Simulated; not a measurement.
**InGaN2: the effect of functional**

InGaN2:

```xyz
4
Lattice="3.3993 0.0000 0.0000 -1.6996 2.9439 0.0000 0.0000 0.0000 5.5516" Properties=species:S:1:pos:R:3 pbc="T T T"
In    0.0000    0.0000    5.5427
Ga    1.6996    0.9813    2.7500
N     0.0000    0.0000    3.3433
N     1.6996    0.9813    0.8084
```

The cell comes from a database or a generator and needn't be the stable form of this composition.

Alike in all runs:

```yaml
Program: an electronic-structure code
Task: projected density of states
Potentials_or_basis: built-in PAW
k_mesh: 5 × 5 × 3
Occupations: fermi-dirac, width 0.05 eV
Spin: no spin polarisation
```

```csv
functional,cutoff,gap on the mesh (eV),pressure (GPa)
LDA,420 eV (not typed: the program's choice for these potentials),0.22,-9.4
PBEsol,420 eV (not typed: the program's choice for these potentials),0.18,-5.2
r2SCAN,500 eV (not typed: the program's choice for these potentials),0.54,-4.9
HSE06,420 eV (not typed: the program's choice for these potentials),?,?
PBE0,420 eV (not typed: the program's choice for these potentials),1.93,-5.9
r2SCAN0,500 eV (not typed: the program's choice for these potentials),2.16,-8.5
```

Question: What does the run with functional HSE06 give?

Answer: gap on the mesh 1.27 eV; pressure -5.7 GPa.

Caveats: all runs use coarse meshes; odd divisions of the mesh miss points on the zone boundary, where band edges often lie, so the gap on the mesh can be too wide; spin-orbit coupling is left out, which moves the levels of the heavy elements; the PAW data sets come from PBE, with cores solved anew for the run's functional, which leaves a small shift of forces and pressure; the density of states is complete only up to the lowest level of the last band computed; the thresholds are loose for stress (some runs).

Timing: 6 timed runs behind this (inputs of 4 atoms) took 1.3 to 19 s of wall time each (median 7.7 s), on 2 threads of AMD EPYC 9R45 (Zen 5). Launch command: `dft run input.yaml --threads 2 --pin off --max-ram 5632MiB --backend cpu --events-out ev --progress --plain --runs-dir out`. The hosts were shared, and the program was a development build.
